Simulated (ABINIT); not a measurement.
Write the native input for ABINIT 10.8.3 (patched build) that does the following.

| Item | Value |
| --- | --- |
| Task | relaxation of cell and atoms |
| Functional | LDA |
| Potentials or basis | JTH PAW LDA v2.0 |
| Cutoff | 816 eV |
| k mesh | 8 × 8 × 8 |
| Occupations | fermi-dirac, width 0.05 eV |
| Spin | no spin polarisation |
| Cell freedom (optcell) | 2 |
| Cutoff smearing ecutsm (Ha) | 0.5 |
| Optimiser (ionmov) | 2 |
| Force stop (Ha/bohr) | 5e-05 |
| Fine-grid cutoff | 1414.99 eV |

The system is BiO.

```xyz
2
Lattice="1.9999 1.1546 3.1223 -1.9999 1.1546 3.1223 0.0000 -2.3093 3.1223" Properties=species:S:1:pos:R:3 pbc="T T T"
Bi    0.0000    0.0000    0.0681
O     0.0000    0.0000    2.5078
```

The cell comes from a database or a generator and needn't be the stable form of this composition.

One way to write it, as run:

run.abi

```
# Pseudopotentials
pp_dirpath "./"
pseudos "Bi.LDA_PW-JTH.xml, O.LDA_PW-JTH.xml"

# Structure
acell 7.3387894634 7.3387894634 7.3387894634
rprim
     0.5149705604     0.2973183917     0.8039944626
    -0.5149705604     0.2973183917     0.8039944626
     0.0000000000    -0.5946367834     0.8039944626
ntypat 2
znucl 83 8
natom 2
typat 1 2
xred
     0.0072720000     0.0072720000     0.0072720000
     0.2677280000     0.2677280000     0.2677280000
chkprim 0
chksymtnons 0
tolsym 1.0e-6

# Plane-wave basis
ecut 816.341587 eV
pawecutdg 52.0

# k points
kptopt 1
ngkpt 8 8 8
nshiftk 1
shiftk 0.0 0.0 0.0

# Exchange and correlation
ixc 7

# Bands and occupations
nband 15
occopt 3
tsmear 0.00183747

# SCF cycle
nstep 100
tolvrs 1.0e-9

# Output
iomode 3
prtwf 0
prtden 0
prteig 0
prtebands 0
enunit 1

# Relaxation
ionmov 2
ntime 60
tolmxf 5.0e-5
optcell 2
dilatmx 1.08
ecutsm 0.5
```

Potentials or basis: JTH PAW LDA v2.0.

Run with:

```bash
$ abinit run.abi > log 2>&1
```

Results of the run:

```yaml
Relaxed_volume: 20.28 Å³/atom
Relaxed_cell: a = 3.791 Å, b = 3.791 Å, c = 3.791 Å, α = 62.36°, β = 62.36°, γ = 62.36°
Space_group_after_relaxing_to_0.05_Å: R3m (No. 160)
Energy_gained_by_relaxing: 23.0 meV/atom
Ionic_steps: 16
Pressure_after_relaxing: 0.0 GPa
Band_gap_on_the_k_mesh: none (metal or under the smearing width)
Valence_electrons_inside_the_program's_atomic_spheres: Bi 12.07; O 4.46
```

Caveat: spin-orbit coupling is left out, which moves the levels of the heavy elements; an odd number of electrons without spin polarisation forces a metal; a magnetic or distorted state may lie lower.

Run time: 27 min on 1 thread of AMD EPYC 7R43 64-Core Processor (Zen 3), on a shared host, peak memory 0.2 GiB.
